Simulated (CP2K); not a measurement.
# HfS2 (P-3m1) in CP2K: settings compared, part 2 of 3

CP2K 2026.2. The steps go on from the part before.

**3. Band structure, LDA**

The input, hfs2_bands.inp:

```
&GLOBAL
  PROJECT hfs2_bands
  RUN_TYPE ENERGY_FORCE
  PRINT_LEVEL LOW
&END GLOBAL
&FORCE_EVAL
  METHOD QS
  STRESS_TENSOR ANALYTICAL
  &DFT
    BASIS_SET_FILE_NAME BASIS_MOLOPT_UZH
    POTENTIAL_FILE_NAME GTH_POTENTIALS
    &MGRID
      CUTOFF 450
      REL_CUTOFF 60
      NGRIDS 5
    &END MGRID
    &QS
      METHOD GPW
      EPS_DEFAULT 1.0E-9
    &END QS
    &KPOINTS
      SCHEME MONKHORST-PACK 8 8 5
      GAMMA_CENTERED T
      SYMMETRY T
      SYMMETRY_BACKEND SPGLIB
    &END KPOINTS
    &SCF
      SCF_GUESS ATOMIC
      EPS_SCF 1.0E-6
      MAX_SCF 100
      ADDED_MOS 15
      CHOLESKY OFF
      EPS_EIGVAL 1.0E-7
      &DIAGONALIZATION ON
        ALGORITHM STANDARD
      &END DIAGONALIZATION
      &MIXING ON
        METHOD BROYDEN_MIXING
        ALPHA 0.4
        BETA 1.5
        NBUFFER 8
      &END MIXING
      &SMEAR ON
        METHOD FERMI_DIRAC
        ELECTRONIC_TEMPERATURE [K] 300.557
      &END SMEAR
    &END SCF
    &XC
      &XC_FUNCTIONAL
        &LDA_X
        &END LDA_X
        &LDA_C_PW
        &END LDA_C_PW
      &END XC_FUNCTIONAL
    &END XC
    &PRINT
      &KPOINTS ON
      &END KPOINTS
      &MULLIKEN ON
      &END MULLIKEN
      &MO ON
        ENERGIES T
        OCCUPATION_NUMBERS T
        &EACH
          QS_SCF 0
        &END EACH
        ADD_LAST NUMERIC
      &END MO
      &BAND_STRUCTURE
        FILE_NAME bands.bs
        ADDED_MOS 6
        &KPOINT_SET
          UNITS B_VECTOR
          NPOINTS 6
          SPECIAL_POINT GAMMA 0.00000000 0.00000000 0.00000000
          SPECIAL_POINT M 0.50000000 0.00000000 0.00000000
          SPECIAL_POINT K 0.33333333 0.33333333 0.00000000
          SPECIAL_POINT GAMMA 0.00000000 0.00000000 0.00000000
          SPECIAL_POINT A 0.00000000 0.00000000 0.50000000
          SPECIAL_POINT L 0.50000000 0.00000000 0.50000000
          SPECIAL_POINT H 0.33333333 0.33333333 0.50000000
          SPECIAL_POINT A 0.00000000 0.00000000 0.50000000
        &END KPOINT_SET
        &KPOINT_SET
          UNITS B_VECTOR
          NPOINTS 6
          SPECIAL_POINT L 0.50000000 0.00000000 0.50000000
          SPECIAL_POINT M 0.50000000 0.00000000 0.00000000
        &END KPOINT_SET
        &KPOINT_SET
          UNITS B_VECTOR
          NPOINTS 6
          SPECIAL_POINT K 0.33333333 0.33333333 0.00000000
          SPECIAL_POINT H 0.33333333 0.33333333 0.50000000
        &END KPOINT_SET
      &END BAND_STRUCTURE
    &END PRINT
  &END DFT
  &SUBSYS
    &CELL
      A 3.6396641800 0.0000000000 0.0000000000
      B -1.8198320900 3.1520416411 0.0000000000
      C 0.0000000000 0.0000000000 6.0555624700
      PERIODIC XYZ
    &END CELL
    &COORD
      SCALED
      Hf  0.0000000000 0.0000000000 0.0000000000
      S   0.3333333333 0.6666666667 0.2360479500
      S   0.6666666667 0.3333333333 0.7639520500
    &END COORD
    &KIND Hf
      BASIS_SET TZVP-MOLOPT-PBE-GTH-q12
      POTENTIAL GTH-PADE-q12
    &END KIND
    &KIND S
      BASIS_SET TZVP-MOLOPT-PBE-GTH-q6
      POTENTIAL GTH-PADE-q6
    &END KIND
    &PRINT
      &ATOMIC_COORDINATES ON
      &END ATOMIC_COORDINATES
      &CELL ON
      &END CELL
      &SYMMETRY ON
      &END SYMMETRY
    &END PRINT
  &END SUBSYS
  &PRINT
    &FORCES ON
    &END FORCES
    &STRESS_TENSOR ON
    &END STRESS_TENSOR
  &END PRINT
&END FORCE_EVAL
```

Potentials or basis: GTH_POTENTIALS Hf GTH-PADE-q12, S GTH-PADE-q6; TZVP-MOLOPT-PBE-GTH basis.

Started as:

```
$ OMP_NUM_THREADS=1 cp2k.psmp -i hfs2_bands.inp -o hfs2_bands.out
```

hfs2_bands.out:

```text

 CP2K| version string:                                       CP2K version 2026.2
 CP2K| Input file name                                            hfs2_bands.inp

 GLOBAL| Force Environment number                                              1
 GLOBAL| Basis set file name                                    BASIS_MOLOPT_UZH
 GLOBAL| Potential file name                                      GTH_POTENTIALS
 GLOBAL| MM Potential file name                                     MM_POTENTIAL
 GLOBAL| Coordinate file name                                      __STD_INPUT__
 GLOBAL| Method name                                                        CP2K
 GLOBAL| Project name                                                 hfs2_bands
 GLOBAL| Run type                                                   ENERGY_FORCE
 GLOBAL| FFT library                                                       FFTW3
[... 6 lines left out ...]
 GLOBAL| Total number of message passing processes                             1
 GLOBAL| Number of threads for this process                                    1
 GLOBAL| CPU model name                                                  UNKNOWN

 CELL| Volume [angstrom^3]:                                            69.471672
 CELL| Vector a [angstrom]:       3.640     0.000     0.000   |a| =     3.639664
 CELL| Vector b [angstrom]:      -1.820     3.152     0.000   |b| =     3.639664
 CELL| Vector c [angstrom]:       0.000     0.000     6.056   |c| =     6.055562
 CELL| Angle (b,c), alpha [degree]:                                    90.000000
 CELL| Angle (a,c), beta  [degree]:                                    90.000000
 CELL| Angle (a,b), gamma [degree]:                                   120.000000
 CELL| Numerically orthorhombic:                                              NO
 CELL| Periodicity                                                           XYZ
[... 668 lines left out ...]
 KPOINTS| Special point     2           M     0.500000     0.000000     0.000000
 KPOINTS| Special point     3           K     0.333333     0.333333     0.000000
 KPOINTS| Special point     4       GAMMA     0.000000     0.000000     0.000000
 KPOINTS| Special point     5           A     0.000000     0.000000     0.500000
 KPOINTS| Special point     6           L     0.500000     0.000000     0.500000
 KPOINTS| Special point     7           H     0.333333     0.333333     0.500000
 KPOINTS| Special point     8           A     0.000000     0.000000     0.500000
 KPOINTS| Number of k-points in set    2                                       7
 KPOINTS| In units of b-vector [2pi/Bohr]
 KPOINTS| Special point     1           L     0.500000     0.000000     0.500000
 KPOINTS| Special point     2           M     0.500000     0.000000     0.000000
 KPOINTS| Number of k-points in set    3                                       7
 KPOINTS| In units of b-vector [2pi/Bohr]
 KPOINTS| Special point     1           K     0.333333     0.333333     0.000000
 KPOINTS| Special point     2           H     0.333333     0.333333     0.500000

 ENERGY| Total FORCE_EVAL ( QS ) energy [hartree]            -70.357005503745071

 FORCES| Atomic forces [hartree/bohr]
 FORCES|   Atom     x               y               z               |f|
 FORCES|      1  2.13401727E-08 -4.31258663E-08 -3.55833149E-08   5.98449297E-08
 FORCES|      2 -1.32367036E-08 -3.42267916E-08  8.49952645E-03   8.49952645E-03
 FORCES|      3 -8.10264587E-09  7.73523201E-08 -8.49949087E-03   8.49949087E-03
 FORCES| Sum     8.23207719E-13 -3.37852922E-13 -1.73350917E-12
 FORCES| Total atomic force                                       1.94855577E-12

 STRESS| Analytical stress tensor [bar]
 STRESS|                        x                   y                   z
 STRESS|      x       -1.07328054648E+05   7.64856335812E-02   1.19050375791E-01
 STRESS|      y        7.64856335812E-02  -1.07327630878E+05  -1.87518478577E-02
 STRESS|      z        1.19050375791E-01  -1.87518478577E-02  -2.42093067115E+04
 STRESS| 1/3 Trace                                            -7.96216640795E+04
 STRESS| Determinant                                          -2.78873439621E+14

 STRESS| Eigenvectors and eigenvalues of the analytical stress tensor [bar]
 STRESS|                        1                   2                   3
 STRESS| Eigenvalues  -1.07328068031E+05  -1.07327617496E+05  -2.42093067113E+04
 STRESS|      x           0.985036584882      0.172345369658      0.000001432292
 STRESS|      y          -0.172345369658      0.985036584883     -0.000000225603
 STRESS|      z          -0.000001449742     -0.000000024622      0.999999999999
```

bands.bs:

```text
# Set 1: 8 special points, 43 k-points, 33 bands
#  Special point 1          0.00000000     0.00000000     0.00000000  GAMMA
#  Special point 2          0.50000000     0.00000000     0.00000000  M
#  Special point 3          0.33333333     0.33333333     0.00000000  K
#  Special point 4          0.00000000     0.00000000     0.00000000  GAMMA
#  Special point 5          0.00000000     0.00000000     0.50000000  A
#  Special point 6          0.50000000     0.00000000     0.50000000  L
#  Special point 7          0.33333333     0.33333333     0.50000000  H
#  Special point 8          0.00000000     0.00000000     0.50000000  A
#  Point 1      Spin 1:     0.00000000     0.00000000     0.00000000       0.02325581
#   Band    Energy [eV]     Occupation
       1   -57.70284907     2.00000000
       2   -24.94363481     2.00000000
       3   -24.94363459     2.00000000
       4   -24.72374711     2.00000000
       5    -8.68653344     2.00000000
       6    -6.90756021     2.00000000
[... 25 lines left out ...]
      32    27.30687306     0.00000000
      33    29.08957921     0.00000000
#  Point 2      Spin 1:     0.08333333     0.00000000     0.00000000       0.02325581
#   Band    Energy [eV]     Occupation
       1   -57.70325297     2.00000000
       2   -24.96842152     2.00000000
       3   -24.95549542     2.00000000
       4   -24.82732793     2.00000000
       5    -8.60017327     2.00000000
[... 1396 lines left out ...]
       2   -24.98951144     2.00000000
       3   -24.98692471     2.00000000
       4   -24.76130032     2.00000000
       5    -8.41539443     2.00000000
       6    -7.19414308     2.00000000
[... 25 lines left out ...]
      32    27.60902068     0.00000000
      33    27.98617540     0.00000000
#  Point 43     Spin 1:     0.00000000     0.00000000     0.500
```

What came out:

| Quantity | Value |
| --- | --- |
| Free energy | -1914.5115 eV |
| Pressure | -8.0 GPa |
| Largest force | 0.437 eV/Å |
| Band gap on the k mesh | 1.27 eV, indirect (least direct gap 1.99 eV) |
| Band gap along the path | 1.26 eV, indirect (least direct gap 2.08 eV) |
| Mulliken charges | Hf -0.52; S +0.26 e |

Forces in eV/Å, atoms in the order of the input:
```
Hf   0.000  0.000  0.000
S    0.000  0.000  0.437
S    0.000  0.000 -0.437
```

Stress tensor (GPa, compression positive):
```
-10.73   0.00   0.00
  0.00 -10.73   0.00
  0.00   0.00  -2.42
```

Levels at the corners of the path, in eV from the valence-band top:
```
point  band 10  band 11  band 12  band 13  band 14  band 15
    Γ    -0.07    -0.05    -0.05     2.06     2.06     2.92
    M    -2.37    -1.73    -1.21     1.39     3.76     4.29
    K    -2.00    -2.00    -1.59     2.77     3.91     3.91
    Γ    -0.07    -0.05    -0.05     2.06     2.06     2.92
    A    -1.67    -0.13    -0.13     2.08     2.08     3.06
    L    -2.24    -1.04    -0.85     1.26     3.74     4.25
    H    -2.01    -1.71    -1.71     2.89     3.61     3.61
    A    -1.67    -0.13    -0.13     2.08     2.08     3.06
    L    -2.24    -1.04    -0.85     1.26     3.74     4.25
    M    -2.37    -1.73    -1.21     1.39     3.76     4.29
    K    -2.00    -2.00    -1.59     2.77     3.91     3.91
    H    -2.01    -1.71    -1.71     2.89     3.61     3.61
```

Caveat: Mulliken charges move with the basis; spin-orbit coupling is left out, which moves the levels of the heavy elements; the basis of atomic orbitals isn't converged, which shifts pressures, moduli and gaps.

**4. Band structure, r2SCAN**

Changes to hfs2_bands.inp since step 3:

```diff
@@ -10,7 +10,7 @@
     BASIS_SET_FILE_NAME BASIS_MOLOPT_UZH
-    POTENTIAL_FILE_NAME GTH_POTENTIALS
+    POTENTIAL_FILE_NAME POTENTIAL_UZH
     &MGRID
-      CUTOFF 450
+      CUTOFF 675
       REL_CUTOFF 60
-      NGRIDS 5
+      NGRIDS 4
     &END MGRID
@@ -18,3 +18,3 @@
       METHOD GPW
-      EPS_DEFAULT 1.0E-9
+      EPS_DEFAULT 1.0E-10
     &END QS
@@ -44,3 +44,3 @@
         METHOD FERMI_DIRAC
-        ELECTRONIC_TEMPERATURE [K] 300.557
+        ELECTRONIC_TEMPERATURE [K] 580.226
       &END SMEAR
@@ -49,6 +49,6 @@
       &XC_FUNCTIONAL
-        &LDA_X
-        &END LDA_X
-        &LDA_C_PW
-        &END LDA_C_PW
+        &MGGA_X_R2SCAN
+        &END MGGA_X_R2SCAN
+        &MGGA_C_R2SCAN
+        &END MGGA_C_R2SCAN
       &END XC_FUNCTIONAL
@@ -68,2 +68,7 @@
       &END MO
+      &LOWDIN ON
+      &END LOWDIN
+      &HIRSHFELD ON
+        SHAPE_FUNCTION DENSITY
+      &END HIRSHFELD
       &BAND_STRUCTURE
@@ -73,3 +78,3 @@
           UNITS B_VECTOR
-          NPOINTS 6
+          NPOINTS 10
           SPECIAL_POINT GAMMA 0.00000000 0.00000000 0.00000000
@@ -85,3 +90,3 @@
           UNITS B_VECTOR
-          NPOINTS 6
+          NPOINTS 10
           SPECIAL_POINT L 0.50000000 0.00000000 0.50000000
@@ -91,3 +96,3 @@
           UNITS B_VECTOR
-          NPOINTS 6
+          NPOINTS 10
           SPECIAL_POINT K 0.33333333 0.33333333 0.00000000
@@ -112,8 +117,8 @@
     &KIND Hf
-      BASIS_SET TZVP-MOLOPT-PBE-GTH-q12
-      POTENTIAL GTH-PADE-q12
+      BASIS_SET TZVP-MOLOPT-SCAN-GTH-q12
+      POTENTIAL GTH-SCAN-q12
     &END KIND
     &KIND S
-      BASIS_SET TZVP-MOLOPT-PBE-GTH-q6
-      POTENTIAL GTH-PADE-q6
+      BASIS_SET TZVP-MOLOPT-SCAN-GTH-q6
+      POTENTIAL GTH-SCAN-q6
     &END KIND
```

Potentials or basis: POTENTIAL_UZH Hf GTH-SCAN-q12, S GTH-SCAN-q6; TZVP-MOLOPT-SCAN-GTH basis.

Started as:

```
$ OMP_NUM_THREADS=1 cp2k.psmp -i hfs2_bands.inp -o hfs2_bands.out
```

The run converged. Its results:

```yaml
Free_energy: -1908.1368 eV
Pressure: -1.5 GPa
Largest_force: 0.191 eV/Å
Band_gap_on_the_k_mesh: 1.53 eV, indirect (least direct gap 2.24 eV)
Band_gap_along_the_path: 1.51 eV, indirect (least direct gap 2.29 eV)
Mulliken_charges: Hf +1.14; S -0.57 e
Hirshfeld_charges: Hf +0.43; S -0.22 e
```

Forces in eV/Å, atoms in the order of the input:
```
Hf   0.000  0.000  0.000
S    0.000  0.000 -0.191
S    0.000  0.000  0.191
```

Stress tensor (GPa, compression positive):
```
-1.63  0.00  0.00
 0.00 -1.63  0.00
 0.00  0.00 -1.38
```

Levels at the corners of the path, in eV from the valence-band top:
| point | band 9 | band 10 | band 11 | band 12 | band 13 | band 14 | band 15 | band 16 |
| --- | --- | --- | --- | --- | --- | --- | --- | --- |
| Γ | -2.87 | -0.08 | -0.08 | -0.07 | 2.31 | 2.31 | 3.07 | 5.87 |
| M | -2.54 | -2.39 | -1.76 | -1.29 | 1.64 | 4.30 | 4.36 | 6.69 |
| K | -3.49 | -2.05 | -2.05 | -1.64 | 2.95 | 4.04 | 4.04 | 5.99 |
| Γ | -2.87 | -0.08 | -0.08 | -0.07 | 2.31 | 2.31 | 3.07 | 5.87 |
| A | -2.85 | -1.61 | -0.16 | -0.16 | 2.28 | 2.28 | 3.32 | 6.17 |
| L | -2.65 | -2.29 | -1.11 | -0.91 | 1.51 | 4.29 | 4.40 | 6.28 |
| H | -3.63 | -2.04 | -1.80 | -1.80 | 3.11 | 3.79 | 3.79 | 6.50 |
| A | -2.85 | -1.61 | -0.16 | -0.16 | 2.28 | 2.28 | 3.32 | 6.17 |
| L | -2.65 | -2.29 | -1.11 | -0.91 | 1.51 | 4.29 | 4.40 | 6.28 |
| M | -2.54 | -2.39 | -1.76 | -1.29 | 1.64 | 4.30 | 4.36 | 6.69 |
| K | -3.49 | -2.05 | -2.05 | -1.64 | 2.95 | 4.04 | 4.04 | 5.99 |
| H | -3.63 | -2.04 | -1.80 | -1.80 | 3.11 | 3.79 | 3.79 | 6.50 |

Caveat: Mulliken charges move with the basis; spin-orbit coupling is left out, which moves the levels of the heavy elements; the basis of atomic orbitals isn't converged, which shifts pressures, moduli and gaps.

[end of part 2 of 3]
